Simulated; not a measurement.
The system is GdP.

```xyz
2
Lattice="0.0000 2.8699 2.8699 2.8699 0.0000 2.8699 2.8699 2.8699 0.0000" Properties=species:S:1:pos:R:3 pbc="T T T"
Gd    0.0000    0.0000    0.0000
P     2.8699    2.8699    2.8699
```

The cell comes from a database or a generator and needn't be the stable form of this composition.

Base run:

| Item | Value |
| --- | --- |
| Program | unnamed code |
| Functional | PBEsol |
| Potentials or basis | all-electron LAPW, scalar-relativistic |
| Cutoff | 189 eV (chosen from the basis error) |
| Basis error allowed | 0.001 eV/atom |
| k mesh | 8 × 8 × 8 |
| Occupations | fermi-dirac, width 0.05 eV |
| Spin | collinear spin, ferromagnetic start |
| Starting moments | [7.0, 0.0] μB |

Its results: pressure -3.6 GPa; net moment 6.98 μB per cell; site moments Gd +7.01; P -0.07 μB.

Q: The run is repeated on the same cell with these changes: functional from PBEsol to LDA. What comes out?

A: Pressure -5.7 GPa; net moment 6.98 μB per cell; site moments Gd +6.99; P -0.06 μB.

LDA binds more tightly than PBEsol, so the same cell stands under less pressure.

Caveats: an open f shell can end in a state above the lowest; a cell with one magnetic atom can't hold antiferromagnetic order, which such compounds often take.

Wall time of the runs with 2 atoms in the input: LDA band structure, 13 s; PBEsol band structure, 14 s. They ran on 2 threads of Arm Neoverse V2. Launch command: `dft run input.yaml --threads 2 --pin off --max-ram 6144MiB --backend cpu --events-out ev --progress --plain --runs-dir out`. Each time covers all that its run computed. The hosts were shared with other jobs. The program was a development build.
